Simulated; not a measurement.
**Property card for CdTe**

The calculation used DFT PBE, scalar-relativistic, plane waves, PAW.

Plane waves to 420 eV, a k mesh through Γ of 9×9×4 on the computed 4-atom cell and Gaussian smearing (0.02 eV); no spin polarisation.

The structure is relaxed at this level of theory with its symmetry kept. This wurtzite form isn't the usual stable structure of the compound.

```cif
data_structure
_symmetry_space_group_name_H-M 'P 1'
_symmetry_Int_Tables_number 1
_cell_length_a 4.6755
_cell_length_b 4.6755
_cell_length_c 7.6680
_cell_angle_alpha 90.000
_cell_angle_beta 90.000
_cell_angle_gamma 120.000
_cell_volume 145.17
loop_
_atom_site_label
_atom_site_type_symbol
_atom_site_fract_x
_atom_site_fract_y
_atom_site_fract_z
_atom_site_occupancy
Cd1 Cd 0.33333 0.66667 0.00025 1
Cd2 Cd 0.66667 0.33333 0.50025 1
Te1 Te 0.33333 0.66667 0.37475 1
Te2 Te 0.66667 0.33333 0.87475 1
```

```
Space group                                                                                                                                 : P6_3mc (No. 186)
Volume per atom                                                                                                                             : 36.29 Å³
Formation energy from the elements' standard states (uncorrected)                                                                           : -0.461 eV/atom
Kohn–Sham band gap                                                                                                                          : 0.61 eV, direct at Γ
Löwdin character of the top 1 eV of the valence band                                                                                        : Te 5p 92 %, unprojected 4 %
Löwdin character of the lowest 1 eV of the conduction band                                                                                  : Cd 5s 52 %, Te 5p 29 %, Te 5s 16 %
Electron masses at the edge by Cartesian direction of the standard setting (m_e; degenerate bands sorted by energy; no spin-orbit coupling) : x: 0.060; y: 0.060; z: 0.056
Hole masses at the edge by Cartesian direction of the standard setting (m_e; degenerate bands sorted by energy; no spin-orbit coupling)     : x: 1.3, 0.063; y: 1.3, 0.063; z: 1.3, 1.3
Bulk modulus                                                                                                                                : 35 GPa
Its pressure derivative                                                                                                                     : 4.7
Electronic dielectric constant xx, yy, zz of the standard setting (independent particles)                                                   : 9.1, 9.1, 9.2
Bader charges (e)                                                                                                                           : Cd (2 in the cell) 0.53, Te (2 in the cell) -0.53
```

Spin-orbit coupling is left out, which matters for the bands of heavy elements. An odd mesh misses points on the zone edge, so a gap read on it can be too wide.

Cost: 13 of the runs behind this (inputs of 2 to 4 atoms) took 10 s to 7.4 min of wall time each (median 35 s), on 1 to 4 threads of AMD EPYC 7R32 (Zen 2) or Arm Neoverse V2 (where recorded). Among them: PBE cell relaxation, 25 s on 4 threads; PBE fixed-volume relaxation (7 runs), 31 to 48 s each on one thread; PBE single point, 2 min on one thread. Launch command of the longest: `dft run input.yaml --threads 1 --pin off --max-ram 2560MiB --backend cpu --events-out ev --progress --plain --runs-dir out`. The times give a sense of scale, and aren't a controlled comparison. Some hosts were shared with other jobs. The program was a development build.
